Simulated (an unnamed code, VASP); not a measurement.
**H4C in VASP and in the unnamed code**

```
CELL_PARAMETERS angstrom
-2.47892 2.47892 2.47892
2.47892 -2.47892 2.47892
2.47892 2.47892 -2.47892
ATOMIC_POSITIONS crystal
H 0.00000 0.00000 0.74631
H 0.74631 0.00000 0.00000
H 0.00000 0.74631 0.00000
H 0.25369 0.25369 0.25369
C 0.00000 0.00000 0.00000
```

Alike in both runs: task single point; functional PBE; dispersion D3(BJ); k mesh 6 × 6 × 6; occupations gaussian, width 0.1 eV; no spin polarisation.

|  | VASP | unnamed code |
| --- | --- | --- |
| version | VASP 6.6.1 | unnamed code |
| potentials or method | VASP PAW PBE potentials, release 64 (H, C) | scalar-relativistic, plane waves, PAW |
| plane-wave cutoff (eV) | 520 | 420 |
| valence electrons in the cell | 8 | 8 |

The unnamed code gave:

* gap on the k mesh at the Fermi level (eV): 7.70
* least direct gap on the mesh (eV): 7.70
* pressure (GPa): 0.5
* rms of the force components (eV/Å): 0.113

**Question.** Which values does VASP return?

**Answer.** gap on the k mesh at the Fermi level (eV): 7.69; least direct gap on the mesh (eV): 7.69; pressure (GPa): 0.4; rms of the force components (eV/Å): 0.124.

Atom by atom the forces differ by 0.011 eV/Å (rms over components). With one functional, cell and mesh, what is left measures potentials, basis and numerics.

A k mesh can miss the band edges.

Cost of the runs:

|  | VASP | unnamed code |
| --- | --- | --- |
| wall time | not given | 0.97 s |
| run on | 1 core | 1 thread |
| processor | AMD EPYC 7R43 (Zen 3) | Arm Neoverse V2 |
| launch command | `mpirun -np 1 vasp_std > vasp.out` | `dft run input.yaml --threads 1 --pin off --max-ram 2048MiB --backend cpu --events-out ev --progress --plain --runs-dir out` |

Each run was timed once on a host shared with other jobs, which can slow it. A time includes anything else that the run computed. The unnamed code was a development build.
